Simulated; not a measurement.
**Relaxation: Li2PdO2**

input.yaml:

```yaml
crystal:
  lattice:
    - [0.0, 2.985855, 0.0]
    - [3.753646, 0.0, 0.0]
    - [1.876823, 1.492927, -4.694065]
  atoms:
    - { symbol: Pd, position: [0.0, 0.0, 0.0], spin: 1, spin_axis: [0.35605, 0.28322, -0.89051] }
    - { symbol: Li, position: [0.265, 0.265, 0.47] }
    - { symbol: Li, position: [0.735, 0.735, 0.53] }
    - { symbol: O, position: [0.643, 0.143, 0.714] }
    - { symbol: O, position: [0.357, 0.857, 0.286] }
  symmetry: { tolerance: 0.0003 }
kpoints:
  mp_grid: { grid: [6, 6, 6], shift: [0, 0, 0] }
magnetization:
  noncollinear: true
  spin_orbit: true
scf:
  occupations: { method: fermi_dirac }
  lower_state_search: "off"
hamiltonian:
  pseudopotentials: { kind: paw_fr }
  xc: pbe
basis:
  ecutwfc: 420
  fft_grid_basis: typed
relax:
  max_steps: 40
  cell: { p_target: 20.0 }
  f_tol: 0.03
output:
  forces: true
  stress: true
  eigenvalues: true
  bader: true
  populations: true
  elf: true
  write_potential: true
  volumetric_format: npy
  dos:
    e_range: [-12, 8]
    de: 0.05
    projected: { site_lists: { Li: [Li], O: [O], Pd: [Pd] } }
    method: { smearing: { sigma: 0.1, scheme: gaussian } }
checkpoint:
  read: saved_state
```

Launch command:

```bash
dft run input.yaml --threads 2 --pin off --max-ram 2560MiB --backend cpu --events-out ev --progress --plain --runs-dir out
```

Origin of the cell: a database entry, scaled a little.

The smearing width isn't typed, so it takes its default of 0.1 eV.

The saved state is a converged single point of the same cell.

Steps («new basis» is an SCF on plane waves selected anew at the same cell):

```json
{"step": "1", "ΔH (meV/atom)": "0.0", "max force component (eV/Å)": "1.123", "P (GPa)": "7.52", "volume (Å³)": "52.61", "SCF iterations": "14", "step was": "accepted"}
{"step": "2", "ΔH (meV/atom)": "-125.8", "max force component (eV/Å)": "0.878", "P (GPa)": "16.11", "volume (Å³)": "47.95", "SCF iterations": "9", "step was": "accepted"}
{"step": "3", "ΔH (meV/atom)": "-174.4", "max force component (eV/Å)": "0.219", "P (GPa)": "24.58", "volume (Å³)": "44.30", "SCF iterations": "9", "step was": "accepted"}
{"step": "4", "ΔH (meV/atom)": "-179.6", "max force component (eV/Å)": "0.158", "P (GPa)": "20.85", "volume (Å³)": "45.33", "SCF iterations": "9", "step was": "accepted"}
{"step": "5", "ΔH (meV/atom)": "-181.5", "max force component (eV/Å)": "0.048", "P (GPa)": "20.35", "volume (Å³)": "45.39", "SCF iterations": "8", "step was": "accepted"}
{"step": "6", "ΔH (meV/atom)": "-181.5", "max force component (eV/Å)": "0.050", "P (GPa)": "20.26", "volume (Å³)": "45.45", "SCF iterations": "7", "step was": "accepted"}
{"step": "7", "ΔH (meV/atom)": "-181.5", "max force component (eV/Å)": "0.001", "P (GPa)": "20.00", "volume (Å³)": "45.49", "SCF iterations": "6", "step was": "accepted"}
{"step": "8", "ΔH (meV/atom)": "-179.2", "max force component (eV/Å)": "0.001", "P (GPa)": "19.56", "volume (Å³)": "45.49", "SCF iterations": "7", "step was": "new basis"}
{"step": "9", "ΔH (meV/atom)": "-179.3", "max force component (eV/Å)": "0.002", "P (GPa)": "19.99", "volume (Å³)": "45.37", "SCF iterations": "7", "step was": "accepted"}
{"step": "10", "ΔH (meV/atom)": "-179.2", "max force component (eV/Å)": "0.002", "P (GPa)": "19.98", "volume (Å³)": "45.37", "SCF iterations": "5", "step was": "new basis"}
```

Step 1, with forces in eV/Å:

```xyz
5
Lattice="0.000 2.986 0.000 3.754 0.000 0.000 1.877 1.493 -4.694" Properties=species:S:1:pos:R:3:forces:R:3 pbc="T T T" step=1
Pd    0.000    0.000    0.000    0.000    0.000    0.000
Li    1.877    1.493   -2.206    0.000    0.000    0.995
Li    3.754    2.986   -2.488    0.000    0.000   -0.995
O     1.877    2.986   -3.352    0.000    0.000    1.123
O     3.754    1.493   -1.343    0.000    0.000   -1.123
```

Step 2, with forces in eV/Å:

```xyz
5
Lattice="0.000 2.943 0.000 3.637 0.000 0.000 1.819 1.472 -4.479" Properties=species:S:1:pos:R:3:forces:R:3 pbc="T T T" step=2
Pd    0.000    0.000    0.000    0.000    0.000    0.000
Li    1.819    1.472   -1.984    0.000    0.000    0.878
Li    3.637    2.943   -2.495    0.000    0.000   -0.878
O     1.819    2.943   -3.129    0.000    0.000    0.517
O     3.637    1.472   -1.350    0.000    0.000   -0.517
```

Step 3, with forces in eV/Å:

```xyz
5
Lattice="0.000 2.941 0.000 3.454 0.000 0.000 1.727 1.471 -4.360" Properties=species:S:1:pos:R:3:forces:R:3 pbc="T T T" step=3
Pd    0.000    0.000    0.000    0.000    0.000    0.000
Li    1.727    1.471   -1.790    0.000    0.000    0.219
Li    3.454    2.941   -2.570    0.000    0.000   -0.219
O     1.727    2.941   -3.006    0.000    0.000   -0.112
O     3.454    1.471   -1.354    0.000    0.000    0.112
```

Step 4, with forces in eV/Å:

```xyz
5
Lattice="0.000 2.941 0.000 3.510 0.000 0.000 1.755 1.470 -4.392" Properties=species:S:1:pos:R:3:forces:R:3 pbc="T T T" step=4
Pd    0.000    0.000    0.000    0.000    0.000    0.000
Li    1.755    1.470   -1.780    0.000    0.000    0.158
Li    3.510    2.941   -2.612    0.000    0.000   -0.158
O     1.755    2.941   -3.033    0.000    0.000    0.021
O     3.510    1.470   -1.359    0.000    0.000   -0.021
```

Step 5, with forces in eV/Å:

```xyz
5
Lattice="0.000 2.939 0.000 3.545 0.000 0.000 1.773 1.469 -4.356" Properties=species:S:1:pos:R:3:forces:R:3 pbc="T T T" step=5
Pd    0.000    0.000    0.000    0.000    0.000    0.000
Li    1.773    1.469   -1.721    0.000    0.000    0.048
Li    3.545    2.939   -2.635    0.000    0.000   -0.048
O     1.773    2.939   -2.996    0.000    0.000   -0.028
O     3.545    1.469   -1.360    0.000    0.000    0.028
```

Step 6, with forces in eV/Å:

```xyz
5
Lattice="0.000 2.937 0.000 3.553 0.000 0.000 1.776 1.469 -4.356" Properties=species:S:1:pos:R:3:forces:R:3 pbc="T T T" step=6
Pd    0.000    0.000    0.000    0.000    0.000    0.000
Li    1.776    1.469   -1.707    0.000    0.000   -0.002
Li    3.553    2.937   -2.649    0.000    0.000    0.002
O     1.776    2.937   -2.998    0.000    0.000    0.050
O     3.553    1.469   -1.358    0.000    0.000   -0.050
```

Step 8, with forces in eV/Å:

```xyz
5
Lattice="0.000 2.937 0.000 3.553 0.000 0.000 1.776 1.468 -4.360" Properties=species:S:1:pos:R:3:forces:R:3 pbc="T T T" step=8
Pd    0.000    0.000    0.000    0.000    0.000    0.000
Li    1.776    1.468   -1.710    0.000    0.000    0.000
Li    3.553    2.937   -2.650    0.000    0.000    0.000
O     1.776    2.937   -2.999    0.000    0.000    0.001
O     3.553    1.468   -1.361    0.000    0.000   -0.001
```

Step 10, with forces in eV/Å:

```xyz
5
Lattice="0.000 2.936 0.000 3.549 0.000 0.000 1.774 1.468 -4.355" Properties=species:S:1:pos:R:3:forces:R:3 pbc="T T T" step=10
Pd    0.000    0.000    0.000    0.000    0.000    0.000
Li    1.774    1.468   -1.708    0.000    0.000    0.001
Li    3.549    2.936   -2.647    0.000    0.000   -0.001
O     1.774    2.936   -2.995    0.000    0.000    0.002
O     3.549    1.468   -1.360    0.000    0.000   -0.002
```

| Quantity | Value |
| --- | --- |
| Enthalpy lowered by | 179.2 meV/atom |
| Volume change | -13.75 % |
| Final pressure | 19.98 GPa |
| Relaxation steps listed | 10 |

Caveats: a starting moment was lost; the relaxation held the start's symmetry, so the end may be a saddle point.

Time: 720 s of wall time on 2 CPU thread(s) of a shared host, from a saved density.
